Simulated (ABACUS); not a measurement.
# NbRu3 (Pm-3m) in ABACUS: equation of state

Aim: energy against volume of NbRu3 in PBE, for its equilibrium volume and stiffness.

All numbers are computed with ABACUS 3.10.1; they aren't measurements. Logs are shortened: lines on timing, memory, paths and dates and some standing lists are left out, and cuts for length are marked.

### 1 The crystal as given

It takes space group Pm-3m (No. 221, cubic). Conventional cell: a = 3.885 Å, b = 3.885 Å, c = 3.885 Å, α = 90.00°, β = 90.00°, γ = 90.00°. Around Ru (site symmetry 4/mmm) lie 8 Ru at 2.75 Å and 4 Nb at 2.75 Å. Nb (site symmetry m-3m) is surrounded by 12 Ru at 2.75 Å.

The cell comes from a database or a generator and needn't be the stable form of this composition.

### 2 Equation of state, PBE, 13.78 Å³/atom (volume scaled by 0.94)

INPUT

```
INPUT_PARAMETERS
suffix              NbRu3
calculation         scf
basis_type          pw
pseudo_dir          ./
symmetry            1
dft_functional      pbe
ecutwfc             84
pseudo_rcut         10
nspin               1
nbands              38
ks_solver           dav
smearing_method     fd
smearing_sigma      0.00367493
scf_thr             1e-08
scf_nmax            100
mixing_type         broyden
mixing_beta         0.7
cal_force           1
cal_stress          1
kpar                4
```

STRU

```
ATOMIC_SPECIES
Ru 101.0700 Ru.upf
Nb 92.9064 Nb.upf

LATTICE_CONSTANT
1.8897261246

LATTICE_VECTORS
3.8058007566 0.0000000000 0.0000000000
0.0000000000 3.8058007566 0.0000000000
0.0000000000 0.0000000000 3.8058007566

ATOMIC_POSITIONS
Direct

Ru
0.0
3
0.5000000000 0.0000000000 0.5000000000 1 1 1
0.5000000000 0.5000000000 0.0000000000 1 1 1
0.0000000000 0.5000000000 0.5000000000 1 1 1

Nb
0.0
1
0.0000000000 0.0000000000 0.0000000000 1 1 1
```

KPT

```
K_POINTS
0
Gamma
7 7 7 0 0 0
```

Potentials or basis: PseudoDojo NC SR 0.4.1 PBE standard, plane waves.

Started as:

```sh
> OMP_NUM_THREADS=1 mpirun -np 4 abacus > log
```

running log:

```text
ABACUS v3.10.1

               Atomic-orbital Based Ab-initio Computation at UStc

 ------------------------------------------------------------------------------------

 READING GENERAL INFORMATION
                           global_out_dir = OUT.NbRu3/
                           global_in_card = INPUT
                               pseudo_dir = ./
[... 8 lines left out ...]

 READING ATOM TYPE 1
                               atom label = Ru
                      L=0, number of zeta = 1
                      L=1, number of zeta = 1
                      L=2, number of zeta = 1
             number of atom for this type = 3

 READING ATOM TYPE 2
                               atom label = Nb
                      L=0, number of zeta = 1
                      L=1, number of zeta = 1
                      L=2, number of zeta = 1
             number of atom for this type = 1

                        TOTAL ATOM NUMBER = 4
DIRECT COORDINATES
    atom                   x                   y                   z     mag                  vx                  vy                  vz
taud_Ru1            0.5000000000        0.0000000000        0.5000000000  0.0000        0.0000000000        0.0000000000        0.0000000000
taud_Ru2            0.5000000000        0.5000000000        0.0000000000  0.0000        0.0000000000        0.0000000000        0.0000000000
taud_Ru3            0.0000000000        0.5000000000        0.5000000000  0.0000        0.0000000000        0.0000000000        0.0000000000
taud_Nb1            0.0000000000        0.0000000000        0.0000000000  0.0000        0.0000000000        0.0000000000        0.0000000000

                          Volume (Bohr^3) = 371.993
                             Volume (A^3) = 55.1236

 Lattice vectors: (Cartesian coordinate: in unit of a_0)
              +3.8058                  +0                  +0
                   +0             +3.8058                  +0
                   +0                  +0             +3.8058
 Reciprocal vectors: (Cartesian coordinate: in unit of 2 pi/a_0)
            +0.262757                  -0                  +0
                   -0           +0.262757                  -0
                   +0                  -0           +0.262757
 The esolver type has been set to : ksdft_pw

                PAO radial cut off (Bohr) = 10

 Read in pseudopotential file is Ru.upf
                     pseudopotential type = NC
          exchange-correlation functional = PBE
                 nonlocal core correction = 1
                        valence electrons = 16
                                     lmax = 2
                           number of zeta = 4
                     number of projectors = 6
                           L of projector = 0
[... 5 lines left out ...]
                PAO radial cut off (Bohr) = 10

 Read in pseudopotential file is Nb.upf
                     pseudopotential type = NC
[... 168 lines left out ...]
 Init Non-Local PseudoPotential table :
 Init Non-Local-Pseudopotential done.

                                     npwx = 4945

 Make real space PAO into reciprocal space.
       max mesh points in Pseudopotential = 1001
     dq(describe PAO in reciprocal space) = 0.01
                                    max q = 1104

 number of pseudo atomic orbitals for Ru is 4
WARNING: norm of atomic wavefunction # 3 of atomic type Ru is 0.999995, renormalized
WARNING: norm of atomic wavefunction # 4 of atomic type Ru is 0.999648, renormalized

 number of pseudo atomic orbitals for Nb is 4
WARNING: norm of atomic wavefunction # 3 of atomic type Nb is 0.999884, renormalized
WARNING: norm of atomic wavefunction # 4 of atomic type Nb is 0.999302, renormalized

 -------------------------------------------
 SELF-CONSISTENT
 -------------------------------------------
                                 init_chg = atomic

 PW ALGORITHM --------------- ION=   1  ELEC=   1--------------------------------

 Notice: Threshold on eigenvalues was too large.
 hsover_error=0.61 > DRHO=0.424742
 Origin diag ethr = 0.01
 New diag ethr = 0.000696298

 Density error is 0.42799613701
                          Error Threshold = 0.000696297552927
----------------------------------------------------------
     Energy           Rydberg                 eV
----------------------------------------------------------
 E_KohnSham     -730.9694908772      -9945.3501400889
 E_Harris       -741.0257203863      -10082.1721618086
 E_Fermi        1.7904390661         24.3601732206
----------------------------------------------------------
[... 87 lines left out ...]
 Density error is 2.79470338149e-09
                          Error Threshold = 4.7166710831e-10
----------------------------------------------------------
     Energy           Rydberg                 eV
----------------------------------------------------------
 E_KohnSham     -731.0816884152      -9946.8766659076
 E_KS(sigma->0) -731.0805270270      -9946.8608644107
 E_Harris       -731.0812378816      -9946.8705360828
 E_band         -10.6722271738       -145.2030999135
 E_one_elec     -107.7244449227      -1465.6662648352
 E_Hartree      100.7139470706       1370.2835482301
 E_xc           -128.9166666171      -1754.0012331584
 E_Ewald        -595.1522011697      -8097.4611131502
 E_entropy(-TS) -0.0023227764        -0.0316029939
 E_descf        0.0000000000         0.0000000000
 E_exx          0.0000000000         0.0000000000
 E_Fermi        1.7279377757         23.5097995385
----------------------------------------------------------

 charge density convergence is achieved
 final etot is -9946.8766659 eV
 EFERMI = 23.509799538 eV

 STATE ENERGY(eV) AND OCCUPATIONS    NSPIN == 1
 1/5 kpoint (Cartesian) = 0.0000 0.0000 0.0000 (4945 pws)
       1       -49.1023     0.00583090
       2       -48.9287     0.00583090
       3       -48.9287     0.00583090
       4       -31.1707     0.00583090
       5       -19.4133     0.00583090
       6       -19.4133     0.00583090
[... 190 lines left out ...]
      37        27.9378    2.41939e-40
      38        28.5317    1.67822e-45

------------------------------------------------------------------------------------------
 TOTAL-FORCE (eV/Angstrom)
------------------------------------------------------------------------------------------
                       Ru1         0.0000000000         0.0000000000         0.0000000000
                       Ru2         0.0000000000         0.0000000000         0.0000000000
                       Ru3         0.0000000000         0.0000000000         0.0000000000
                       Nb1         0.0000000000         0.0000000000         0.0000000000
------------------------------------------------------------------------------------------

----------------------------------------------------------------
 TOTAL-STRESS (KBAR)
----------------------------------------------------------------
       219.7631859632        -0.0000000000        -0.0000000000
        -0.0000000000       219.7631859632        -0.0000000000
        -0.0000000000        -0.0000000000       219.7631859632
----------------------------------------------------------------
 TOTAL-PRESSURE: 219.763186 KBAR

 --------------------------------------------
 !FINAL_ETOT_IS -9946.8766659075899952 eV
 --------------------------------------------
```

stdout:

```text
ABACUS
v3.10.1

               Atomic-orbital Based Ab-initio Computation at UStc

[... 37 lines left out ...]
----------------------------------------------------------------
 TOTAL-STRESS (KBAR)
----------------------------------------------------------------
       219.7631859632        -0.0000000000        -0.0000000000
        -0.0000000000       219.7631859632        -0.0000000000
        -0.0000000000        -0.0000000000       219.7631859632
----------------------------------------------------------------
 TOTAL-PRESSURE: 219.763186 KBAR
```

Run time: 17 s. Hardware: 4 MPI ranks of AMD EPYC 7R43 (Zen 3), shared host; peak memory 0.52 GiB.

What came out:

| Property | Result |
| --- | --- |
| Free energy | -9946.8767 eV |
| Pressure | 22.0 GPa |
| Band gap on the k mesh | none (metal or under the smearing width) |

### 3 Equation of state, PBE, 14.07 Å³/atom (volume scaled by 0.96)

INPUT is that of step 2.

STRU, as its differences from that of step 2:

```diff
@@ -8,5 +8,5 @@
 LATTICE_VECTORS
-3.8058007566 0.0000000000 0.0000000000
-0.0000000000 3.8058007566 0.0000000000
-0.0000000000 0.0000000000 3.8058007566
+3.8326030535 0.0000000000 0.0000000000
+0.0000000000 3.8326030535 0.0000000000
+0.0000000000 0.0000000000 3.8326030535
```

KPT is that of step 2.

Potentials or basis: PseudoDojo NC SR 0.4.1 PBE standard, plane waves.

Started as:

```sh
> OMP_NUM_THREADS=1 mpirun -np 4 abacus > log
```

Wall time 17 s (4 MPI ranks of AMD EPYC 7R43 (Zen 3), shared host); peak memory 0.52 GiB.

Results (log left out):

```
Free energy            : -9947.0106 eV
Pressure               : 14.7 GPa
Band gap on the k mesh : none (metal or under the smearing width)
```

### 4 Equation of state, PBE, 14.37 Å³/atom (volume scaled by 0.98)

INPUT is that of step 3.

STRU, as its differences from that of step 3:

```diff
@@ -8,5 +8,5 @@
 LATTICE_VECTORS
-3.8326030535 0.0000000000 0.0000000000
-0.0000000000 3.8326030535 0.0000000000
-0.0000000000 0.0000000000 3.8326030535
+3.8590356339 0.0000000000 0.0000000000
+0.0000000000 3.8590356339 0.0000000000
+0.0000000000 0.0000000000 3.8590356339
```

KPT is that of step 3.

Started as:

```sh
> OMP_NUM_THREADS=1 mpirun -np 4 abacus > log
```

Run time: 20 s. Hardware: 4 MPI ranks of AMD EPYC 7R43 (Zen 3), shared host; peak memory 0.52 GiB.

Results (log left out):

| Item | Value |
| --- | --- |
| Free energy | -9947.0939 eV |
| Pressure | 8.1 GPa |
| Band gap on the k mesh | none (metal or under the smearing width) |

### 5 Equation of state, PBE, 14.66 Å³/atom

INPUT is that of step 4.

STRU, as its differences from that of step 4:

```diff
@@ -8,5 +8,5 @@
 LATTICE_VECTORS
-3.8590356339 0.0000000000 0.0000000000
-0.0000000000 3.8590356339 0.0000000000
-0.0000000000 0.0000000000 3.8590356339
+3.8851109900 0.0000000000 0.0000000000
+0.0000000000 3.8851109900 0.0000000000
+0.0000000000 0.0000000000 3.8851109900
```

KPT is that of step 4.

Started as:

```sh
> OMP_NUM_THREADS=1 mpirun -np 4 abacus > log
```

Wall time 21 s (4 MPI ranks of AMD EPYC 7R43 (Zen 3), shared host); peak memory 0.52 GiB.

It converged, with:

```
Free energy            : -9947.1317 eV
Pressure               : 2.2 GPa
Band gap on the k mesh : none (metal or under the smearing width)
```

### 6 Equation of state, PBE, 14.95 Å³/atom (volume scaled by 1.02)

INPUT is that of step 5.

STRU, as its differences from that of step 5:

```diff
@@ -8,5 +8,5 @@
 LATTICE_VECTORS
-3.8851109900 0.0000000000 0.0000000000
-0.0000000000 3.8851109900 0.0000000000
-0.0000000000 0.0000000000 3.8851109900
+3.9108409517 0.0000000000 0.0000000000
+0.0000000000 3.9108409517 0.0000000000
+0.0000000000 0.0000000000 3.9108409517
```

KPT is that of step 5.

Potentials or basis: PseudoDojo NC SR 0.4.1 PBE standard, plane waves.

Started as:

```sh
> OMP_NUM_THREADS=1 mpirun -np 4 abacus > log
```

running log:

```text
ABACUS v3.10.1

               Atomic-orbital Based Ab-initio Computation at UStc

 ------------------------------------------------------------------------------------

 READING GENERAL INFORMATION
                           global_out_dir = OUT.NbRu3/
                           global_in_card = INPUT
                               pseudo_dir = ./
[... 8 lines left out ...]

 READING ATOM TYPE 1
                               atom label = Ru
                      L=0, number of zeta = 1
                      L=1, number of zeta = 1
                      L=2, number of zeta = 1
             number of atom for this type = 3

 READING ATOM TYPE 2
                               atom label = Nb
                      L=0, number of zeta = 1
[... 365 lines left out ...]
       2       -51.0704     0.00583090
       3       -51.0704     0.00583090
       4       -33.5231     0.00583090
       5       -21.4135     0.00583090
       6       -21.4135     0.00583090
[... 190 lines left out ...]
      37        25.2962    1.60926e-36
      38        25.8232    4.25309e-41

------------------------------------------------------------------------------------------
 TOTAL-FORCE (eV/Angstrom)
------------------------------------------------------------------------------------------
                       Ru1         0.0000000000         0.0000000000         0.0000000000
                       Ru2         0.0000000000         0.0000000000         0.0000000000
                       Ru3         0.0000000000         0.0000000000         0.0000000000
                       Nb1         0.0000000000         0.0000000000         0.0000000000
------------------------------------------------------------------------------------------

----------------------------------------------------------------
 TOTAL-STRESS (KBAR)
----------------------------------------------------------------
       -30.2203811594        -0.0000000000        -0.0000000000
         0.0000000000       -30.2203811594         0.0000000000
        -0.0000000000         0.0000000000       -30.2203811594
----------------------------------------------------------------
 TOTAL-PRESSURE: -30.220381 KBAR

 --------------------------------------------
 !FINAL_ETOT_IS -9947.1287675896055589 eV
 --------------------------------------------
```

Run time: 22 s. Hardware: 4 MPI ranks of AMD EPYC 7R43 (Zen 3), shared host; peak memory 0.52 GiB.

What came out:

* Free energy: -9947.1288 eV
* Pressure: -3.0 GPa
* Band gap on the k mesh: none (metal or under the smearing width)

### 7 Equation of state, PBE, 15.25 Å³/atom (volume scaled by 1.04)

INPUT is that of step 6.

STRU, as its differences from that of step 6:

```diff
@@ -8,5 +8,5 @@
 LATTICE_VECTORS
-3.9108409517 0.0000000000 0.0000000000
-0.0000000000 3.9108409517 0.0000000000
-0.0000000000 0.0000000000 3.9108409517
+3.9362367344 0.0000000000 0.0000000000
+0.0000000000 3.9362367344 0.0000000000
+0.0000000000 0.0000000000 3.9362367344
```

KPT is that of step 6.

Started as:

```sh
> OMP_NUM_THREADS=1 mpirun -np 4 abacus > log
```

Run time: 22 s. Hardware: 4 MPI ranks of AMD EPYC 7R43 (Zen 3), shared host; peak memory 0.52 GiB.

Results (log left out):

```
Free energy            : -9947.0893 eV
Pressure               : -7.7 GPa
Band gap on the k mesh : none (metal or under the smearing width)
```

### 8 Equation of state, PBE, 15.54 Å³/atom (volume scaled by 1.06)

INPUT is that of step 7.

STRU, as its differences from that of step 7:

```diff
@@ -8,5 +8,5 @@
 LATTICE_VECTORS
-3.9362367344 0.0000000000 0.0000000000
-0.0000000000 3.9362367344 0.0000000000
-0.0000000000 0.0000000000 3.9362367344
+3.9613089819 0.0000000000 0.0000000000
+0.0000000000 3.9613089819 0.0000000000
+0.0000000000 0.0000000000 3.9613089819
```

KPT is that of step 7.

Started as:

```sh
> OMP_NUM_THREADS=1 mpirun -np 4 abacus > log
```

It took 24 s on 4 MPI ranks of AMD EPYC 7R43 (Zen 3), shared host; peak memory 0.56 GiB.

Results (log left out):

| Quantity | Value |
| --- | --- |
| Free energy | -9947.0173 eV |
| Pressure | -11.9 GPa |
| Band gap on the k mesh | none (metal or under the smearing width) |

### 9 Equation of state, PBE

Potentials or basis: PseudoDojo NC SR 0.4.1 PBE standard, plane waves.

This step only gathers the single runs of the series.

Results:

| Quantity | Value |
| --- | --- |
| Equilibrium volume | 14.78 Å³/atom |
| Bulk modulus | 267 GPa |
| Pressure derivative of the bulk modulus | 4.5 |

Energy against volume, from the lowest point:
| volume (Å³/atom) | energy (meV/atom) |
| --- | --- |
| 13.781 | 63.76 |
| 14.074 | 30.26 |
| 14.367 | 9.45 |
| 14.661 | 0.00 |
| 14.954 | 0.73 |
| 15.247 | 10.59 |
| 15.540 | 28.59 |
